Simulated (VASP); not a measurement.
The system is HfBe2.

```
Hf Be
1.0
     3.77950    0.00000    0.00000
    -1.88975    3.27314    0.00000
     0.00000    0.00000    3.16996
Hf Be
1 2
Direct
  0.00000 0.00000 0.00000
  0.66667 0.33333 0.50000
  0.33333 0.66667 0.50000
```

The cell comes from a database or a generator and needn't be the stable form of this composition.

| Quantity | Value |
| --- | --- |
| Program | VASP 6.6.1 |
| Task | relaxation of cell and atoms |
| Functional | SCAN |
| Potentials or basis | VASP PAW PBE potentials, release 64 (Hf_pv, Be) |
| Cutoff | 600 eV |
| k mesh | 8 × 8 × 8 |
| Occupations | methfessel-paxton, width 0.1 eV |
| Spin | no spin polarisation |

At the start: pressure -2.1 GPa; volume 13.07 Å³/atom.

**Question.** Where does the relaxation end?

**Answer.** Over 6 steps the energy falls by 2.5 meV/atom and the volume is 12.87 Å³/atom (-1.5 %); space group P6/mmm (No. 191, to 0.05 Å).

The path:
```tsv
step	energy change (eV)	largest force (eV/Å)	pressure (GPa)	volume (Å³)
1	0.0000	0.0000	-2.07	39.22
2	-0.0060	0.0000	1.22	38.26
3	-0.0068	0.0000	0.37	38.50
4	-0.0068	0.0000	0.33	38.51
5	-0.0074	0.0000	0.04	38.60
6	-0.0074	0.0000	-0.01	38.62
```

Final structure:
```
Hf Be
1.0
     3.77784    0.00000    0.00000
    -1.88892    3.27170    0.00000
     0.00000    0.00000    3.12443
Hf Be
1 2
Direct
  0.00000 0.00000 0.00000
  0.66667 0.33333 0.50000
  0.33333 0.66667 0.50000
```

Caveat: the PAW data sets were made with another functional, which shifts forces and pressure a little.

Time and hardware: the SCAN cell relaxation behind this (3 atoms in its input) took 13 min of wall time on one MPI rank of AMD EPYC 7R43 (Zen 3). The command was `mpirun -np 1 vasp_std > vasp.out`. The host was shared, so the time is rough.
